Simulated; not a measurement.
# CdNi3N (Pm-3m): reference runs

Reference runs on CdNi3N: the cell as given and a disturbed copy.

Everything below comes from runs of the program. Logs are shortened: lines on timing, memory, paths and dates and some standing lists are left out, and cuts for length are marked.

### Step 1. The crystal as given

Symmetry: Pm-3m, No. 221, cubic system. Conventional cell: a = 3.848 Å, b = 3.848 Å, c = 3.848 Å, α = 90.00°, β = 90.00°, γ = 90.00°. Cd (site symmetry m-3m) is surrounded by 12 Ni at 2.72 Å. Around Ni (site symmetry 4/mmm) lie 2 N at 1.92 Å. N (site symmetry m-3m) is surrounded by 6 Ni at 1.92 Å.

### Step 2. Single point, PBE, collinear spin, ferromagnetic start

The input, input.yaml:

```yaml
crystal:
  lattice:
    - [3.8483, 0.0, 0.0]
    - [0.0, 3.8483, 0.0]
    - [0.0, 0.0, 3.8483]
  atoms:
    - { symbol: Cd, position: [0.0, 0.0, 0.0] }
    - { symbol: Ni, position: [0.5, 0.5, 0.0], spin: 1.0 }
    - { symbol: Ni, position: [0.5, 0.0, 0.5], spin: 1.0 }
    - { symbol: Ni, position: [0.0, 0.5, 0.5], spin: 1.0 }
    - { symbol: "N", position: [0.5, 0.5, 0.5] }
hamiltonian:
  xc: pbe
  pseudopotentials: { kind: paw }
magnetization:
  spin_polarized: true
kpoints:
  mp_grid: { grid: [7, 7, 7] }
scf:
  occupations: { method: fermi_dirac, width: 0.05 }
output:
  forces: true
  stress: true
  eigenvalues: true
```

Potentials or basis: built-in PAW.

Launch:

```
> dft run input.yaml --threads 2 --pin off --max-ram 5120MiB --backend cpu --events-out ev --progress --plain --runs-dir out
```

The log of the run:

```text
Warning: RAYON_NUM_THREADS=2 ignored (pool sized by the plan → 2); use --threads N
Engine: dft, aarch64-unknown-linux-gnu
Pseudopotentials: kind: paw
Pseudopotential: Cd, paw, valence charge 20, recommended cutoff 420 eV (normal), Cd.paw
Pseudopotential: Ni, paw, valence charge 18, recommended cutoff 420 eV (normal), Ni.paw
Pseudopotential: N, paw, valence charge 5, recommended cutoff 420 eV (normal), N.paw
Functional definition: PBE
  parameter kappa = 0.804
  parameter beta = 0.06672455060314922
  exchange = pbe_x(kappa = kappa, mu = beta*pi^2/3)
  correlation = pbe_c(beta = beta)
Crystal: 5 atoms, lattice volume = 56.991 Å³
Basis set: ecut = 420 eV, 1141 PW (Γ), exchange–correlation on 54×54×54 points (8 copies of the dense FFT grid, shifted against one another)
Bands: 50, of which v1, the nominal top of the filled ones, is band 40 counted from 1 (39 counted from 0)
Symmetry: 48 space group operations
Space group: Pm-3m (ITA 221), of the structure as read, at distance tolerance 3.8e-5 Å
Magnetic group: BNS 221.92 (UNI 1594), of the structure as read, at distance tolerance 3.8e-5 Å
k-points: 20 of 343
Non-local potential: Cd, projectors of the file, l = 0: 3, l = 1: 2, l = 2: 2, l = 3: 1
Non-local potential: Ni, projectors of the file, l = 0: 3, l = 1: 2, l = 2: 3, l = 3: 1
Non-local potential: N, projectors of the file, l = 0: 2, l = 1: 2, l = 2: 1
PAW form: soft (Blöchl's): semilocal exchange-correlation on the pseudo side does not see the compensation charge
PAW one-centre angular grid: Cd, 590 points (default); XC on 64 Gauss nodes
PAW one-centre angular grid: Ni, 590 points (default); XC on 64 Gauss nodes
PAW one-centre angular grid: N, 110 points (default); XC on 64 Gauss nodes
Initial density: superposition of atomic densities (chi_scale 0.1, normalization cell, long waves kept (reshape's long-wave potential 0.02 eV rms))
Starting moments: Σ|m| = 3 μB on 3 of 5 sites
Initial wavefunctions: pseudopotential atomic-orbital guess
Functional: x = pbe(κ = 0.804, μ = 0.2195149727645171), c = pbe(β = 0.06672455060314922)
iter 1 solved again at ethr=1.80e-3 eV; its pass at ethr=3.10e-3 eV (dr2=1.42e0 eV) is discarded
SCF iter   1: F=—  HF=-26153.249549 eV  |F-HF|=—  |Δ(HF+E_count)|=         —  Δρ=8.44e-2 (↑8.44e-2 ↓6.86e-2)  dr2=1.42e0  dr2_m=2.33e0  M=0.972 μB ∫|m|=1.113 μB  β_m=0.30  ethr=1.80e-3  ⟨swp⟩=1.3  Hψ=8803  notcnv=0
Mixer restart at iter 1: flushing history
preconditioner: auto → Kerker (q_TF=auto, 2.881 Å⁻¹)  [metal: Δε(μ)=0.023 eV  Ē_g=10.841 eV  σ=0.050 eV  W_gap=0.12  n_scr=26 (ndim 8)  ℏωp=33.7 eV  f_vac=0.000  D(μ)=4.80/eV (n_scr^D=56)]
spin=Collinear: Kerker preconditioning applied to the charge; magnetization (m = ρ↑ − ρ↓) channel mixes plain (no charge-response kernel on spin).
SCF iter   2: F=—  HF=-26154.112482 eV  |F-HF|=—  |Δ(HF+E_count)|=   8.63e-1  Δρ=7.73e-2 (↑4.96e-2 ↓7.73e-2)  dr2=8.05e-1  dr2_m=1.74e0  M=0.719 μB ∫|m|=0.828 μB  β_m=0.65  ethr=1.80e-3  ⟨swp⟩=2.0  Hψ=2394  notcnv=0
SCF iter   3: F=—  HF=-26157.040259 eV  |F-HF|=—  |Δ(HF+E_count)|=    2.93e0  Δρ=4.67e-2 (↑2.78e-2 ↓4.67e-2)  dr2=2.72e-1  dr2_m=6.77e-1  M=0.319 μB ∫|m|=0.402 μB  β_m=0.82  ethr=1.02e-3  ⟨swp⟩=3.7  Hψ=4175  notcnv=0  defer=122
SCF iter   4: F=—  HF=-26158.037305 eV  |F-HF|=—  |Δ(HF+E_count)|=   9.97e-1  Δρ=3.74e-2 (↑1.61e-2 ↓3.74e-2)  dr2=1.00e0  dr2_m=7.24e-2  M=0.067 μB ∫|m|=0.099 μB  β_m=0.75  ethr=3.44e-4  ⟨swp⟩=2.5  Hψ=3581  notcnv=0  defer=142
SCF iter   5: F=—  HF=-26157.920496 eV  |F-HF|=—  |Δ(HF+E_count)|=   1.17e-1  Δρ=1.99e-3 (↑1.99e-3 ↓1.94e-3)  dr2=7.90e-3  dr2_m=5.04e-4  M=0.014 μB ∫|m|=0.025 μB  β_m=0.82  ethr=3.44e-4  ⟨swp⟩=3.0  Hψ=4137  notcnv=0  defer=142
SCF iter   6: F=—  HF=-26157.920371 eV  |F-HF|=—  |Δ(HF+E_count)|=   1.25e-4  Δρ=2.37e-3 (↑2.37e-3 ↓1.64e-3)  dr2=4.33e-3  dr2_m=1.18e-4  M=0.008 μB ∫|m|=0.014 μB  β_m=0.91  ethr=1.00e-5  ⟨swp⟩=2.3  Hψ=3291  notcnv=0  defer=142
SCF iter   7: F=—  HF=-26157.919715 eV  |F-HF|=—  |Δ(HF+E_count)|=   6.57e-4  Δρ=6.81e-4 (↑6.81e-4 ↓4.40e-4)  dr2=3.53e-4  dr2_m=1.49e-5  M=0.003 μB ∫|m|=0.004 μB  β_m=0.92  ethr=5.48e-6  ⟨swp⟩=1.7  Hψ=2482  notcnv=0  defer=142
SCF iter   8: F=—  HF=-26157.919586 eV  |F-HF|=—  |Δ(HF+E_count)|=   1.29e-4  Δρ=1.80e-4 (↑1.03e-4 ↓1.80e-4)  dr2=7.18e-5  dr2_m=1.54e-6  M=0.001 μB ∫|m|=0.001 μB  β_m=0.95  ethr=4.47e-7  ⟨swp⟩=2.4  Hψ=3482  notcnv=0  defer=142
SCF iter   9: F=—  HF=-26157.919375 eV  |F-HF|=—  |Δ(HF+E_count)|=   2.11e-4  Δρ=1.06e-4 (↑5.65e-5 ↓1.06e-4)  dr2=9.83e-6  dr2_m=1.59e-6  M=0.001 μB ∫|m|=0.001 μB  β_m=0.88  ethr=9.09e-8  ⟨swp⟩=1.6  Hψ=2048  notcnv=0  defer=142
SCF iter  10: F=—  HF=-26157.919373 eV  |F-HF|=—  |Δ(HF+E_count)|=   2.43e-6  Δρ=2.88e-5 (↑2.23e-5 ↓2.88e-5)  dr2=3.25e-7  dr2_m=2.79e-7  M=0.000 μB ∫|m|=0.000 μB  β_m=0.94  ethr=1.24e-8  ⟨swp⟩=2.0  Hψ=2595  notcnv=0  defer=142
SCF iter  11: F=—  HF=-26157.919373 eV  |F-HF|=—  |Δ(HF+E_count)|=   5.10e-8  Δρ=9.71e-6 (↑9.21e-6 ↓9.71e-6)  dr2=1.71e-7  dr2_m=9.18e-11  M=-0.000 μB ∫|m|=0.000 μB  β_m=0.97  ethr=4.11e-10  ⟨swp⟩=2.0  Hψ=2775  notcnv=0  defer=142
SCF iter  12: F=—  HF=-26157.919373 eV  |F-HF|=—  |Δ(HF+E_count)|=   6.48e-9  Δρ=3.51e-6 (↑2.96e-6 ↓3.51e-6)  dr2=1.90e-8  dr2_m=4.91e-11  M=-0.000 μB ∫|m|=0.000 μB  β_m=0.99  ethr=2.17e-10  ⟨swp⟩=2.0  Hψ=2328  notcnv=0  defer=142
SCF iter  13: F=-26157.919373 eV  HF=-26157.919373 eV  |F-HF|=2.16e-9  |Δ(HF+E_count)|=   2.11e-9  Δρ=1.29e-6 (↑1.29e-6 ↓1.28e-6)  dr2=2.49e-9  dr2_m=1.85e-13  M=-0.000 μB ∫|m|=0.000 μB  ethr=2.40e-11  ⟨swp⟩=7.5  Hψ=7735  notcnv=0
SCF 1 converged in 13 iterations: F = -26157.919373 eV  dr2 = 2.49e-9
WARN: the starting moments were not kept: the SCF closed with an absolute magnetisation of 6.3e-7 μB, where they sum to 3 μB in size (3 sites). That is at most 0.1 of that sum. Measured as dr2_m measures the in/out step, that magnetisation stands 1.7e-13 eV from none, at or under the dr2_threshold of 1.0e-7 eV: it is no larger than a step whose dr2_m would equal this threshold. The system may hold no moment; this SCF shows only that its start led to no more than that. To try another start: raise the starting moments (crystal.atoms[].spin, magnetization.per_species, magnetization.initial_magnetization, or on a non-collinear deck that types none of these the spinor_matrix: blocks that start its atoms; where the total moment is fixed, keep their sum and leave initial_magnetization as it is; typed ones take the place of any that the run laid by itself, positive ones on a crystal's lanthanoids without a Hubbard term where scf.initial_density.shell_occupations: [] is typed) or, if the notice of its spin-set hold's release reads "site moments contracting" or "site moments show no strong build", lengthen the hold (scf.mixing.spin_hold: { on: { confirm: 4 } }). Each may lead to a state that holds a moment. A second SCF, from the converged charge density, with the starting moments and any scf.initial_density.shell_occupations laid on it anew, would have followed, and was not run: the deck does not ask for one (magnetization.retry_lost_moments is false, the default). To let it run, set magnetization.retry_lost_moments: true and run the deck again, where that key's refused combinations let it; where memory then withholds it, that run's warning says so.
SCF converged after 13 iterations
Magnetization: -0.0000 μB (39.5000 up, 39.5000 down)
Absolute magnetization: 0.0000 μB (∫|ρ↑−ρ↓|, with the PAW one-centre terms)
Spin contamination: 0.0000 ħ² per cell (⟨S²⟩ above its minimum at these occupations)
Per-site moments (μB) at R_I (Å): [(6.935902638644143e-9, 1.122478098241579), (-1.0568920026770305e-7, 0.7937118750000001), (-1.056892005609751e-7, 0.7937118750000001), (-1.0568920009180617e-7, 0.7937118750000001), (-1.942121264112512e-7, 0.7937118750000001)]
Free energy (F): -26157.919373 eV
Harris-Foulkes:  -26157.919373 eV  (|F-HF|=2.16e-9)
Internal energy: -26157.894020 eV  (E = F + TS)
E sigma→0 (E₀):  -26157.906697 eV
Entropy (-TS):   -0.025352 eV (-5.070 meV/atom)
Fermi energy:    17.419279 eV
--- Per-component energies (eV) ---
  E_band       = -1187.161789
  E_kinetic    = 1486.329401
  E_local      = -13622.623093  (includes V_loc(G=0)·N_el)
  E_nonlocal   = 2000.648151
  E_hartree    = 5865.180035
  E_xc         = -490.974962
  E_vxc        = -625.977946  (∫ρ·V_xc dr)
  E_paw        = -9111.006295  (= ΣΔE_a)
  E_vpaw       = -2155.893438  (= ΣTr[D̂ρ^β])
  E_aug_tail   = 0.001850  (compensation charges beyond the density's cutoff)
  E_ewald      = -12285.449108
  E_smearing   = -0.025352  (= −TS)
  E_closure    = 0.000000  (closes the sum)
  Σ components = -26157.919373   (vs F -26157.919373, Δ=0.00e0)
--- Forces (eV/Å), atoms counted from 1 ---
  atom   1  Cd    -0.00000000     0.00000000    -0.00000000
  atom   2  Ni     0.00000000    -0.00000000     0.00000000
  atom   3  Ni     0.00000000    -0.00000000     0.00000000
  atom   4  Ni     0.00000000     0.00000000     0.00000000
  atom   5  N      0.00000000     0.00000000     0.00000000
  max |Σ_I F_I| component: 1.36e-28 eV/Å
--- Stress (GPa, compression-positive) ---
        1.240810       0.000000       0.000000
        0.000000       1.240810       0.000000
        0.000000       0.000000       1.240810
  P = ⅓ Tr σ = 1.2408 GPa (12.408 kbar)
--- Band table (eV; the first three rows and the last of 40) ---
  k-point 0 ↑: bands = ["-85.6744", "-85.6639", "-85.6639", "-85.2276", "-46.4965", "-46.4965", "-46.4965", "-46.2849", "-46.2849", "-46.2849", "-45.8831", "-45.8831", "-45.8831", "-45.8815", "-45.8815", "-45.8815", "0.5004", "8.4112", "8.4112", "8.6892", "8.6892", "8.6892", "9.8893", "12.4701", "12.4701", "12.4701", "14.4759", "14.4759", "14.4759", "15.1414", "15.1414", "15.9296", "15.9296", "16.3763", "16.3763", "16.3763", "16.7931", "16.7931", "16.7931", "17.0178", "18.7078", "21.2505", "21.2505", "21.2505", "23.3154", "23.3154", "28.2145", "28.2145", "28.2145", "28.5107"]
  k-point 1 ↑: bands = ["-85.6739", "-85.6644", "-85.6639", "-85.2276", "-46.4963", "-46.4963", "-46.4962", "-46.2845", "-46.2845", "-46.2843", "-45.8843", "-45.8833", "-45.8833", "-45.8818", "-45.8818", "-45.8815", "0.5779", "8.4322", "8.4598", "8.6783", "8.6783", "8.6974", "9.9404", "12.0757", "12.4142", "12.4142", "14.4748", "14.5557", "14.5557", "15.0147", "15.2183", "15.9241", "16.0295", "16.2936", "16.2936", "16.3581", "16.7933", "16.8041", "16.8041", "16.9496", "18.8518", "20.3558", "21.5022", "21.5022", "23.3733", "24.4246", "27.4363", "27.8150", "27.8150", "29.2012"]
  k-point 2 ↑: bands = ["-85.6727", "-85.6656", "-85.6639", "-85.2276", "-46.4958", "-46.4958", "-46.4957", "-46.2837", "-46.2837", "-46.2827", "-45.8872", "-45.8840", "-45.8840", "-45.8825", "-45.8825", "-45.8817", "0.7625", "8.4799", "8.5238", "8.6535", "8.6535", "8.7160", "9.9122", "11.7587", "12.3094", "12.3094", "14.4521", "14.4723", "14.6804", "14.6804", "15.4301", "15.9085", "15.9448", "16.1628", "16.1628", "16.3173", "16.7596", "16.7936", "16.8406", "16.8406", "19.0681", "19.6271", "22.0705", "22.0705", "23.5640", "26.0987", "26.1363", "27.0490", "27.0490", "30.7562"]
  k-point 19 ↓: bands = ["-85.6677", "-85.6672", "-85.6672", "-85.2277", "-46.5468", "-46.4690", "-46.4690", "-46.2880", "-46.2880", "-46.2872", "-45.9025", "-45.9013", "-45.9013", "-45.8631", "-45.8631", "-45.8629", "1.7447", "8.2154", "8.2154", "8.2719", "8.9490", "8.9490", "10.2698", "10.3502", "10.3502", "12.8718", "15.0274", "15.3333", "15.3333", "15.4559", "15.4559", "15.5293", "15.7778", "15.7778", "15.9537", "16.5736", "16.5736", "16.8329", "17.1301", "17.1301", "18.5332", "18.5332", "18.7708", "20.9094", "24.7328", "25.3934", "25.3934", "27.7931", "33.6900", "33.6900"]
```

It took 12 s on 2 threads of Arm Neoverse N1, shared host; peak memory 0.43 GiB.

Results:

```
Free energy            : -26157.9194 eV
Pressure               : 1.2 GPa
Band gap on the k mesh : none (metal or under the smearing width)
Net moment             : 0.00 μB per cell
Absolute moment        : 0.00 μB per cell
```

Caveat: the starting moments weren't kept.

### Step 3. Single point, PBE, collinear spin, ferromagnetic start (atoms moved at random, drawn with an rms of 0.05 Å)

The input, input.yaml:

```yaml
crystal:
  lattice:
    - [3.8483, 0.0, 0.0]
    - [0.0, 3.8483, 0.0]
    - [0.0, 0.0, 3.8483]
  atoms:
    - { symbol: Cd, position: [-0.008808, 0.006361, 0.008559] }
    - { symbol: Ni, position: [0.5012, 0.509118, 0.004786], spin: 1.0 }
    - { symbol: Ni, position: [0.511081, -0.013016, 0.49013], spin: 1.0 }
    - { symbol: Ni, position: [-0.006627, 0.498026, 0.507416], spin: 1.0 }
    - { symbol: "N", position: [0.507273, 0.502728, 0.500981] }
hamiltonian:
  xc: pbe
  pseudopotentials: { kind: paw }
magnetization:
  spin_polarized: true
kpoints:
  mp_grid: { grid: [7, 7, 7] }
scf:
  occupations: { method: fermi_dirac, width: 0.05 }
output:
  forces: true
  stress: true
  eigenvalues: true
```

Potentials or basis: built-in PAW.

Launch:

```
> dft run input.yaml --threads 2 --pin off --max-ram 5120MiB --backend cpu --events-out ev --progress --plain --runs-dir out
```

The log of the run:

```text
Warning: RAYON_NUM_THREADS=2 ignored (pool sized by the plan → 2); use --threads N
[... 2 set-up lines as earlier in the session ...]
[... 89 lines left out ...]
  k-point 1 ↑: bands = ["-85.6818", "-85.6725", "-85.6674", "-85.2267", "-46.5135", "-46.5095", "-46.4976", "-46.2857", "-46.2836", "-46.2829", "-45.8925", "-45.8910", "-45.8890", "-45.8871", "-45.8840", "-45.8820", "0.5555", "8.4308", "8.4569", "8.6728", "8.6765", "8.6968", "9.9318", "12.0324", "12.3792", "12.3915", "14.4797", "14.5510", "14.5673", "15.0116", "15.2148", "15.9010", "16.0210", "16.2678", "16.2889", "16.3694", "16.7608", "16.8017", "16.8234", "16.9465", "18.8387", "20.3727", "21.5246", "21.5363", "23.3667", "24.4166", "27.4461", "27.8307", "27.8410", "29.1746"]
  k-point 2 ↑: bands = ["-85.6809", "-85.6725", "-85.6682", "-85.2268", "-46.5146", "-46.5090", "-46.4956", "-46.2846", "-46.2827", "-46.2817", "-45.8956", "-45.8923", "-45.8900", "-45.8886", "-45.8828", "-45.8818", "0.7393", "8.4785", "8.5203", "8.6489", "8.6516", "8.7144", "9.8993", "11.7303", "12.2743", "12.2890", "14.4294", "14.4854", "14.6802", "14.6921", "15.4246", "15.8749", "15.9275", "16.1363", "16.1603", "16.3306", "16.7311", "16.7700", "16.8523", "16.8957", "19.0555", "19.6448", "22.0751", "22.0854", "23.5587", "26.0577", "26.1744", "27.0630", "27.0739", "30.7229"]
  k-point 171 ↓: bands = ["-85.6788", "-85.6746", "-85.6681", "-85.2268", "-46.5276", "-46.5007", "-46.4895", "-46.2844", "-46.2819", "-46.2814", "-45.9037", "-45.8954", "-45.8943", "-45.8844", "-45.8814", "-45.8761", "1.0435", "8.5531", "8.5828", "8.6057", "8.6651", "8.7445", "9.7898", "11.3528", "11.6902", "12.5095", "13.6661", "14.6642", "14.8027", "14.8381", "15.5121", "15.7054", "15.7971", "15.9012", "16.2411", "16.3751", "16.4176", "16.6861", "16.9473", "17.4027", "19.3772", "19.6659", "20.7953", "22.9239", "23.9699", "24.8495", "26.9810", "27.9020", "28.1423", "29.2210"]
```

Wall time 3 min (2 threads of Arm Neoverse N1, shared host); peak memory 0.86 GiB.

Results:

* Free energy: -26157.8452 eV
* Pressure: 2.1 GPa
* Largest force: 0.966 eV/Å
* Band gap on the k mesh: none (metal or under the smearing width)
* Net moment: 0.00 μB per cell
* Absolute moment: 0.00 μB per cell

Forces in eV/Å, atoms in the order of the input:
```
Cd   0.465 -0.049 -0.293
Ni  -0.183 -0.244 -0.236
Ni  -0.428  0.765  0.407
Ni   0.675  0.028 -0.019
N   -0.529 -0.500  0.141
```

Caveat: the starting moments weren't kept.
